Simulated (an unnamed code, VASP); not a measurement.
**TePb: VASP beside the unnamed code**

Aim: how closely do two programs agree when they are given the same cell, functional and k mesh? The cell is taken from a series of VASP runs on this material, whose earlier steps may have relaxed, scaled or displaced it; both programs get it as it stands.

Program: the unnamed code. Level of theory: plane waves, with VASP 6.6.1 beside it; single point at PBEsol, band structure at PBEsol, spin-orbit coupling and band structure at PBEsol. Results are calculated unless marked as measured.

**1. The starting structure**

Symmetry: Fm-3m, No. 225, cubic system. Conventional cell: a = 6.462 Å, b = 6.462 Å, c = 6.462 Å, α = 90.00°, β = 90.00°, γ = 90.00°. Nearest to Te lie 6 Pb at 3.23 Å. Nearest to Pb lie 6 Te at 3.23 Å. Farther neighbours and most contacts between anions are not listed.

Structure file:

```cif
data_structure
_symmetry_space_group_name_H-M 'Fm-3m'
_symmetry_Int_Tables_number 225
_cell_length_a 6.4620
_cell_length_b 6.4620
_cell_length_c 6.4620
_cell_angle_alpha 90.000
_cell_angle_beta 90.000
_cell_angle_gamma 90.000
_cell_volume 269.84
loop_
_atom_site_label
_atom_site_type_symbol
_atom_site_symmetry_multiplicity
_atom_site_Wyckoff_symbol
_atom_site_fract_x
_atom_site_fract_y
_atom_site_fract_z
_atom_site_occupancy
Te1 Te 4 b 0.50000 0.00000 0.00000 1
Pb1 Pb 4 a 0.00000 0.00000 0.00000 1
```

**2. The unnamed code: single point, PBEsol**

The unnamed code runs on its default PAW (the set named soft_2) files.

A single point gives forces, pressure and levels at one fixed geometry, so differences don't come from the geometry; what else differs is listed under the comparison.

The input, input.yaml:

```yaml
crystal:
  lattice:
    - [0.0, 3.231, 3.231]
    - [3.231, 0.0, 3.231]
    - [3.231, 3.231, 0.0]
  atoms:
    - { symbol: Te, position: [0.5, 0.5, 0.5] }
    - { symbol: Pb, position: [0.0, 0.0, 0.0] }
hamiltonian:
  xc: pbesol
  pseudopotentials: { kind: paw }
kpoints:
  mp_grid: { grid: [8, 8, 8] }
scf:
  occupations: { method: gaussian, width: 0.02 }
  n_extra_bands: 4
output:
  forces: true
  stress: true
  eigenvalues: true
  write_density: true
  write_potential: true
  elf: true
  volumetric_format: npy
```

Started as:

```sh
> dft run input.yaml --threads 2 --pin off --max-ram 4608MiB --backend cpu --events-out ev --progress --plain --runs-dir out
```

Numbers of over 12 decimals in the logs are rounded to 6 here.

The log of the run:

```text
scf.n_extra_bands = 4 over 15 filled bands (N_el = 30.0): the run solves 19 bands
Engine: dft, aarch64-unknown-linux-gnu
Pseudopotentials: kind: paw
Pseudopotential: Te, paw, valence charge 16, recommended cutoff 420 eV (normal), Te.paw
Pseudopotential: Pb, paw, valence charge 14, recommended cutoff 420 eV (normal), Pb.paw
Functional definition: PBEsol
  exchange = pbesol_x
  correlation = pbesol_c
Crystal: 2 atoms, lattice volume = 67.459 Å³
Basis set: ecut = 420 eV, 1363 PW (Γ), exchange–correlation on 64×64×64 points (8 copies of the dense FFT grid, shifted against one another)
Bands: 19, of which v1, the nominal top of the filled ones, is band 15 counted from 1 (14 counted from 0)
Symmetry: 48 space group operations
Space group: Fm-3m (ITA 225), of the structure as read, at distance tolerance 4.1e-5 Å
k-points: 29 of 512
Non-local potential: Te, projectors of the file, l = 0: 2, l = 1: 2, l = 2: 2, l = 3: 2
Non-local potential: Pb, projectors of the file, l = 0: 2, l = 1: 2, l = 2: 2, l = 3: 2
PAW form: soft (Blöchl's): semilocal exchange-correlation on the pseudo side does not see the compensation charge
PAW frozen core: Te, regenerated for the run's functional, and the local potential with it (the file was generated under x = pbe(κ = 0.804, μ = 0.219515), c = pbe(β = 0.066725))
PAW frozen core: Pb, regenerated for the run's functional, and the local potential with it (the file was generated under x = pbe(κ = 0.804, μ = 0.219515), c = pbe(β = 0.066725))
PAW one-centre angular grid: Te, 590 points (default); XC on 64 Gauss nodes
PAW one-centre angular grid: Pb, 590 points (default); XC on 64 Gauss nodes
Initial density: superposition of atomic densities (neutral atoms: chi_scale 0, normalization atom), corrected by the library's trained network
Initial wavefunctions: pseudopotential atomic-orbital guess
Functional: x = pbesol(κ = 0.804, μ = 0.123457), c = pbesol(β = 0.046)
SCF iter   1: F=—  HF=-18657.192733 eV  |F-HF|=—  |Δ(HF+E_count)|=         —  Δρ=2.11e-3  dr2=5.03e-3  ethr=1.77e-3  ⟨swp⟩=6.8  Hψ=2901  notcnv=0
preconditioner: auto → none  [insulator: Δε(μ)=0.648 eV  Ē_g=14.644 eV  σ=0.020 eV  W_gap=1.00  n_scr=14 (ndim 8)  ℏωp=20.2 eV  f_vac=0.014  D(μ)=0.00/eV (n_scr^D=0)  ε∞_Penn≈2.9]
SCF iter   2: F=—  HF=-18657.189089 eV  |F-HF|=—  |Δ(HF+E_count)|=   3.64e-3  Δρ=8.65e-4  dr2=5.41e-4  ethr=1.68e-5  ⟨swp⟩=3.2  Hψ=1313  notcnv=0
SCF iter   3: F=—  HF=-18657.188990 eV  |F-HF|=—  |Δ(HF+E_count)|=   9.88e-5  Δρ=3.04e-4  dr2=5.32e-5  ethr=1.80e-6  ⟨swp⟩=2.0  Hψ=844  notcnv=0
SCF iter   4: F=—  HF=-18657.189007 eV  |F-HF|=—  |Δ(HF+E_count)|=   1.64e-5  Δρ=1.51e-4  dr2=1.34e-5  ethr=1.77e-7  ⟨swp⟩=1.0  Hψ=553  notcnv=0
SCF iter   5: F=—  HF=-18657.189011 eV  |F-HF|=—  |Δ(HF+E_count)|=   4.03e-6  Δρ=3.21e-5  dr2=6.03e-7  ethr=4.48e-8  ⟨swp⟩=2.0  Hψ=653  notcnv=0
SCF iter   6: F=-18657.189011 eV  HF=-18657.189011 eV  |F-HF|=1.76e-9  |Δ(HF+E_count)|=   1.86e-7  Δρ=3.48e-6  dr2=6.25e-9  ethr=3.33e-10  ⟨swp⟩=10.5  Hψ=4211  notcnv=0
SCF 1 converged in 6 iterations: F = -18657.189011 eV  dr2 = 6.25e-9
  greatest PAW one-centre occupation: 0.998 electrons in one spin orbital (limit 2), on the Te atom at site 0 (counted from 0), in its partial waves of l = 2
SCF converged after 6 iterations
Free energy (F): -18657.189011 eV
Harris-Foulkes:  -18657.189011 eV  (|F-HF|=1.76e-9)
Internal energy: -18657.189011 eV  (E = F + TS)
E sigma→0 (E₀):  -18657.189011 eV
Fermi energy:    8.867200 eV
--- Per-component energies (eV) ---
  E_band       = -320.180450
  E_kinetic    = 468.600608
  E_local      = -2389.137915  (includes V_loc(G=0)·N_el)
  E_nonlocal   = 44.283124
  E_hartree    = 1253.326808
  E_xc         = -342.745839
  E_vxc        = -237.257097  (∫ρ·V_xc dr)
  E_paw        = -14839.033416  (= ΣΔE_a)
  E_vpaw       = -713.324112  (= ΣTr[D̂ρ^β])
  E_aug_tail   = -0.000149  (compensation charges beyond the density's cutoff)
  E_ewald      = -2852.919164
  E_core_change = 0.436932  (= ΣΔE_core)
  E_smearing   = -0.000000  (= −TS)
  E_closure    = 0.000000  (closes the sum)
  Σ components = -18657.189011   (vs F -18657.189011, Δ=0.00e0)
--- Forces (eV/Å), atoms counted from 1 ---
  atom   1  Te     0.00000000    -0.00000000    -0.00000000
  atom   2  Pb    -0.00000000     0.00000000    -0.00000000
  max |Σ_I F_I| component: 3.35e-29 eV/Å
--- Stress (GPa, compression-positive) ---
       -0.388423      -0.000000      -0.000000
       -0.000000      -0.388423      -0.000000
       -0.000000      -0.000000      -0.388423
  P = ⅓ Tr σ = -0.3884 GPa (-3.884 kbar)
--- Band table (eV; the first three rows and the last of 29) ---
  k-point 0: bands = [... 11 lower, 2.9211, 7.1976, 7.1976, 7.1976, 12.5912, 12.5912, 12.5912, 14.3139]
  k-point 1: bands = [... 11 lower, 2.4870, 7.2372, 7.2372, 7.4369, 11.7988, 11.9962, 11.9962, 14.1178]
  k-point 2: bands = [... 11 lower, 1.5118, 7.3608, 7.3608, 7.8770, 10.6079, 10.9672, 10.9672, 14.4161]
  k-point 28: bands = [... 11 lower, 0.5501, 4.7320, 4.7320, 8.1898, 10.1739, 13.7137, 13.7137, 15.3517]
```

Run time: 3 s. Hardware: 2 threads of Arm Neoverse N1, shared host; peak memory 0.34 GiB; 5.3 s of CPU time.

Reading the cycles: dr2 is the Hartree energy of the density residual (eV), the measure of convergence; HF is the Harris–Foulkes estimate of the energy, which meets the free energy F at convergence.

The run ends at a pressure of -0.39 GPa.

**3. VASP: single point, PBEsol**

The same cell, functional, mesh and smearing now go to VASP, with its own data sets and cutoff.

Lines of VASP's logs that name or quote its potential files are left out.

The input, INCAR:

```
SYSTEM = TePb
PREC = Accurate
ENCUT = 400
EDIFF = 1E-08
NELM = 100
ISMEAR = 0
SIGMA = 0.02
LREAL = .FALSE.
ALGO = Normal
GGA = PS
NBANDS = 16
LORBIT = 11
LWAVE = .FALSE.
LCHARG = .FALSE.
KPAR = 4
```

The input, POSCAR:

```
TePb
1.0
    0.0000000000      3.2310000000      3.2310000000
    3.2310000000      0.0000000000      3.2310000000
    3.2310000000      3.2310000000      0.0000000000
Te Pb
1 1
Direct
    0.5000000000      0.5000000000      0.5000000000
    0.0000000000      0.0000000000      0.0000000000
```

The input, KPOINTS:

```
Automatic mesh
0
Gamma
8 8 8
0 0 0
```

The input, KPOINTS_OPT:

```
points round the band edges
26
Reciprocal
  0.5000000000   0.5000000000   0.5000000000 1
  0.5000000000   0.0000000000   0.0000000000 1
  0.5000000000   0.4958861630   0.4958861630 1
  0.5000000000   0.5041138370   0.5041138370 1
  0.4958861630   0.5000000000   0.4958861630 1
  0.5041138370   0.5000000000   0.5041138370 1
  0.4958861630   0.4958861630   0.5000000000 1
  0.5041138370   0.5041138370   0.5000000000 1
  0.5000000000   0.4845731114   0.4845731114 1
  0.5000000000   0.5154268886   0.5154268886 1
  0.4845731114   0.5000000000   0.4845731114 1
  0.5154268886   0.5000000000   0.5154268886 1
  0.4845731114   0.4845731114   0.5000000000 1
  0.5154268886   0.5154268886   0.5000000000 1
  0.5000000000  -0.0041138370  -0.0041138370 1
  0.5000000000   0.0041138370   0.0041138370 1
  0.4958861630   0.0000000000  -0.0041138370 1
  0.5041138370   0.0000000000   0.0041138370 1
  0.4958861630  -0.0041138370   0.0000000000 1
  0.5041138370   0.0041138370   0.0000000000 1
  0.5000000000  -0.0154268886  -0.0154268886 1
  0.5000000000   0.0154268886   0.0154268886 1
  0.4845731114   0.0000000000  -0.0154268886 1
  0.5154268886   0.0000000000   0.0154268886 1
  0.4845731114  -0.0154268886   0.0000000000 1
  0.5154268886   0.0154268886   0.0000000000 1
```

The projector-augmented-wave data sets are Te and Pb_d (PBE family, release 64).

Started as:

```sh
> mpirun -np 4 vasp_std
```

The log of the run:

```text
[banner, memory and clock lines left out]
running    4 mpi-ranks, on    1 nodes
 distrk:  each k-point on    1 cores,    4 groups
 distr:  one band on    1 cores,    1 groups

 POSCAR found type information on POSCAR TePb
 POSCAR found :  2 types and       2 ions
|                                                                             |
|               ----> ADVICE to this user running VASP <----                  |
|                                                                             |
|     You enforced a specific xc type in the INCAR file but a different       |
|     [... a line on the potential file left out ...]
|     I HOPE YOU KNOW WHAT YOU ARE DOING!                                     |
|                                                                             |

 LDA part: xc-table for (Slater+PW92), standard interpolation
 POSCAR, INCAR and KPOINTS ok, starting setup
 FFT: planning ... GRIDC
 FFT: planning ... GRID_SOFT
 FFT: planning ... GRID
 WAVECAR not read
 entering main loop
       N       E                     dE             d eps       ncg     rms          rms(c)
DAV:   1     0.142303405433E+03    0.14230E+03   -0.79316E+03   928   0.993E+02
DAV:   2     0.641410083404E+00   -0.14166E+03   -0.13823E+03  1040   0.284E+02
DAV:   3    -0.816501680264E+01   -0.88064E+01   -0.87862E+01  1208   0.782E+01
DAV:   4    -0.837116252500E+01   -0.20615E+00   -0.20611E+00  1208   0.146E+01
DAV:   5    -0.837913936759E+01   -0.79768E-02   -0.79766E-02  1288   0.228E+00    0.335E+00
DAV:   6    -0.826396548336E+01    0.11517E+00   -0.26213E-01  1336   0.398E+00    0.208E+00
DAV:   7    -0.825807251678E+01    0.58930E-02   -0.73550E-02  1240   0.147E+00    0.873E-01
DAV:   8    -0.825839168597E+01   -0.31917E-03   -0.81205E-03  1128   0.935E-01    0.112E-01
DAV:   9    -0.825833165708E+01    0.60029E-04   -0.95232E-04  1472   0.308E-01    0.365E-02
DAV:  10    -0.825833639049E+01   -0.47334E-05   -0.80941E-05  1160   0.756E-02    0.220E-02
DAV:  11    -0.825833896882E+01   -0.25783E-05   -0.13708E-05  1280   0.246E-02    0.924E-03
DAV:  12    -0.825833899986E+01   -0.31046E-07   -0.72770E-07  1144   0.889E-03    0.539E-03
DAV:  13    -0.825833884667E+01    0.15319E-06   -0.95060E-08  1256   0.253E-03    0.210E-03
DAV:  14    -0.825833887725E+01   -0.30575E-07   -0.54276E-08  1168   0.231E-03    0.703E-04
DAV:  15    -0.825833887816E+01   -0.91109E-09   -0.47948E-09   776   0.623E-04
   1 F= -.82583389E+01 E0= -.82583389E+01  d E =-.590041E-25
 Start KPOINTS_OPT (optional k-point list driver)
k-point batch [1-26\26]
       N       E                     dE             ncg
DAV:   1     0.137194172892E+04   -0.10848E+05      840
DAV:   2    -0.212992622894E+04   -0.35019E+04      968
DAV:   3    -0.236216984230E+04   -0.23224E+03     1016
DAV:   4    -0.236812803991E+04   -0.59582E+01     1248
DAV:   5    -0.236833080240E+04   -0.20276E+00     1080
DAV:   6    -0.236833997566E+04   -0.91733E-02     1280
DAV:   7    -0.236834004707E+04   -0.71409E-04     1096
DAV:   8    -0.236834004833E+04   -0.12601E-05     1288
DAV:   9    -0.236834004834E+04   -0.86629E-08      920
```

Parts of OUTCAR (step 3):

```text
ion  position               nearest neighbor table
   1  0.500  0.500  0.500-   2 3.23   2 3.23   2 3.23   2 3.23   2 3.23   2 3.23
   2  0.000  0.000  0.000-   1 3.23   1 3.23   1 3.23   1 3.23   1 3.23   1 3.23

  LATTYP: Found a face centered cubic cell.
 ALAT       =     6.4620000000

 Subroutine GETGRP returns: Found 48 space group operations
 (whereof 48 operations were pure point group operations)

The static configuration has the point symmetry O_h .

 Found     29 irreducible k-points:

   k-points           NKPTS =     29   k-points in BZ     NKDIM =     29   number of bands    NBANDS=     16

   dimension x,y,z NGX =    30 NGY =   30 NGZ =   30
   dimension x,y,z NGXF=    60 NGYF=   60 NGZF=   60

   ENCUT  =  400.0 eV  29.40 Ry    5.42 a.u.   7.45  7.45  7.45*2*pi/ulx,y,z

   NELECT =      20.0000    total number of electrons

 k-points in reciprocal lattice and weights: Automatic mesh
   0.00000000  0.00000000  0.00000000       0.002
   0.12500000  0.00000000  0.00000000       0.016
   0.25000000  0.00000000  0.00000000       0.016
   0.37500000  0.00000000  0.00000000       0.016
   0.50000000  0.00000000  0.00000000       0.008
   0.12500000  0.12500000  0.00000000       0.012
   0.25000000  0.12500000  0.00000000       0.047
   0.37500000  0.12500000  0.00000000       0.047
   0.50000000  0.12500000  0.00000000       0.047
[...]
-0.37500000  0.50000000  0.12500000       0.023
  -0.25000000  0.50000000  0.25000000       0.012

 average (electrostatic) potential at core
       1 -88.1350       2 -91.4709

 E-fermi :   5.5986

 k-point     1 :       0.0000    0.0000    0.0000
  band No.  band energies     occupation
    ...
      6      -6.5734      2.00000
      7      -0.1546      2.00000
      8       4.1269      2.00000
      9       4.1269      2.00000
     10       4.1269      2.00000
     11       9.5176      0.00000
     12       9.5176      0.00000
     13       9.5176      0.00000
     14      11.2179      0.00000
     15      11.2179      0.00000
    ...

 k-point     2 :       0.1250    0.0000    0.0000
  band No.  band energies     occupation
    ...
      6      -6.4391      2.00000
      7      -0.5892      2.00000
      8       4.1666      2.00000
      9       4.1666      2.00000
     10       4.3657      2.00000
     11       8.7243      0.00000
     12       8.9204      0.00000
     13       8.9204      0.00000
     14      11.0319      0.00000
     15      11.5131      0.00000
    ...

 k-point     3 :       0.2500    0.0000    0.0000
  band No.  band energies     occupation
    ...
      6      -6.0526      2.00000
      7      -1.5663      2.00000
      8       4.2905      2.00000
      9       4.2905      2.00000
     10       4.8045      2.00000
     11       7.5336      0.00000
     12       7.8905      0.00000
     13       7.8905      0.00000
     14      11.3351      0.00000
     15      12.3146      0.00000
    ...

  Total       -0.1713350     -0.1713350     -0.1713350     -0.0000000     -0.0000000     -0.0000000
  in kB       -4.0692641     -4.0692641     -4.0692641     -0.0000000     -0.0000000     -0.0000000
  external PRESSURE =      -4.0692641 kB  Pullay stress =       0.0000000 kB

  energy-cutoff  :      400.00
  volume of cell :       67.46
      direct lattice vectors                 reciprocal lattice vectors
     0.000000000  3.231000000  3.231000000    -0.154750851  0.154750851  0.154750851
     3.231000000  0.000000000  3.231000000     0.154750851 -0.154750851  0.154750851
     3.231000000  3.231000000  0.000000000     0.154750851  0.154750851 -0.154750851

 POSITION                                       TOTAL-FORCE (eV/Angst)
 -----------------------------------------------------------------------------------
      3.23100      3.23100      3.23100         0.000000     -0.000000     -0.000000
      0.00000      0.00000      0.00000        -0.000000      0.000000      0.000000
 -----------------------------------------------------------------------------------
    total drift:                               -0.000000      0.000000      0.000000

  FREE ENERGIE OF THE ION-ELECTRON SYSTEM (eV)
  ---------------------------------------------------
  free  energy   TOTEN  =        -8.2583388782 eV

  energy  without entropy=       -8.2583388782  energy(sigma->0) =       -8.25833888

 total charge
# of ion       s       p       d       tot
------------------------------------------
    1        1.376   1.987   0.019   3.381
    2        1.448   0.583   9.830  11.861
--------------------------------------------------
tot          2.825   2.569   9.849  15.243

[... 3 further parts left out ...]
```

The run ends at a pressure of -0.41 GPa.

**4. Comparison**

Known differences besides the potentials themselves: the data sets hold 30 valence electrons in the unnamed code (default PAW (the set named soft_2) files) and 20 in VASP; the cutoff is 420 eV in the unnamed code and 400 eV in VASP; the unnamed code makes its cores anew for this functional, VASP keeps those of its PBE data sets; VASP leaves aspherical gradient terms in its spheres out (LASPH is not set), the unnamed code keeps them. Total energies have different zeros and are not compared.

Compared:

```tsv
quantity	unnamed code	VASP	difference
pressure (GPa)	-0.39	-0.41	+0.02
gap on the k mesh (eV)	0.665	0.668	-0.003
```

A gap on the mesh is an upper bound, since the band edges may lie between its points; neither run holds spin-orbit coupling, which can move the band edges of a compound of Pb. The unnamed code's pressure holds a Pulay correction of 0.02 GPa; VASP's holds none.

**5. The unnamed code: band structure, PBEsol, spin-orbit coupling**

With cell and atoms fixed, the geometry can't cause a difference; cores, projectors, grids and the points listed under the comparison can.

The cell is taken from a series of VASP runs on this material, whose earlier steps may have relaxed, scaled or displaced it; both programs get it as it stands.

The input, input.yaml:

```yaml
crystal:
  lattice:
    - [0.0, 3.231, 3.231]
    - [3.231, 0.0, 3.231]
    - [3.231, 3.231, 0.0]
  atoms:
    - { symbol: Te, position: [0.5, 0.5, 0.5] }
    - { symbol: Pb, position: [0.0, 0.0, 0.0] }
hamiltonian:
  xc: pbesol
  pseudopotentials: { kind: paw_fr }
magnetization:
  noncollinear: true
  spin_orbit: true
kpoints:
  mp_grid: { grid: [8, 8, 8] }
  band_path:
    path:
      - [0.0, 0.0, 0.0]
      - [0.16667, 0.0, 0.16667]
      - [0.33333, 0.0, 0.33333]
      - [0.5, 0.0, 0.5]
      - [0.5, 0.08333, 0.58333]
      - [0.5, 0.18333, 0.68333]
      - [0.5, 0.25, 0.75]
      - [0.45, 0.3, 0.75]
      - [0.40833, 0.34167, 0.75]
      - [0.35, 0.35, 0.7]
      - [0.225, 0.225, 0.45]
      - [0.075, 0.075, 0.15]
      - [0.03333, 0.03333, 0.03333]
      - [0.23333, 0.23333, 0.23333]
      - [0.4, 0.4, 0.4]
      - [0.51667, 0.46667, 0.51667]
      - [0.55833, 0.38333, 0.55833]
      - [0.60833, 0.28333, 0.60833]
      - [0.60833, 0.25, 0.64167]
      - [0.55833, 0.25, 0.69167]
      - [0.51667, 0.25, 0.73333]
      - [0.5, 0.3, 0.7]
      - [0.5, 0.38333, 0.61667]
      - [0.5, 0.48333, 0.51667]
      - [0.475, 0.475, 0.55]
      - [0.425, 0.425, 0.65]
      - [0.38333, 0.38333, 0.73333]
      - [0.59167, 0.18333, 0.59167]
      - [0.55, 0.1, 0.55]
      - [0.5, 0.0, 0.5]
    npoints: 1
scf:
  occupations: { method: gaussian, width: 0.02 }
  n_extra_bands: 14
output:
  forces: true
  stress: true
  eigenvalues: true
```

Started as:

```sh
> dft run input.yaml --threads 2 --pin off --max-ram 4608MiB --backend cpu --events-out ev --progress --plain --runs-dir out
```

The log of the run:

```text
[...]
non-collinear run that drives no moment, with spin-orbit: no starting moment large enough to seed its density (crystal.atoms[].spin), no starting occupations that ask for one, no magnetisation constraint and no magnetic field, so the semilocal B_xc is pinned to zero
Crystal: 2 atoms, lattice volume = 67.459 Å³
[...]
k-point 1: bands = [... 26 lower, 7.5232, 7.5232, 7.6604, 7.6604, 10.6227, 10.6227, 12.3319, 12.3319, ... 10 higher]
  k-point 2: bands = [... 26 lower, 7.6196, 7.6196, 8.0077, 8.0077, 9.7336, 9.7336, 11.0991, 11.0991, ... 10 higher]
  k-point 28: bands = [... 26 lower, 4.6700, 4.6700, 8.1391, 8.1391, 9.9861, 9.9861, 13.6225, 13.6225, ... 10 higher]
[key lines of the parts left out:]
SCF converged after 7 iterations
Magnetization: |M| = 0.0000 μB,  M = (+0.0000, +0.0000, +0.0000) μB
Free energy (F): -18697.489760 eV
Fermi energy:    8.534825 eV
P = ⅓ Tr σ = -0.6399 GPa (-6.399 kbar)
```

Elapsed: 27 s, on 2 threads; peak memory 0.57 GiB; 53 s of CPU time.

(Part 1 of 2 ends here.)

[Lines on the potential files, build, host, timing and source positions are cut from VASP's logs without a mark.]

[Logs are printed without paths, hosts, clocks, repeated set-up lines and the standing remarks that a program may print on its own settings, such as how far it seeks lower states.]

[Hosts, paths, dates, database ids (printed as entryN), source tags and the programs' standing remarks are cut or masked in the printed files.]
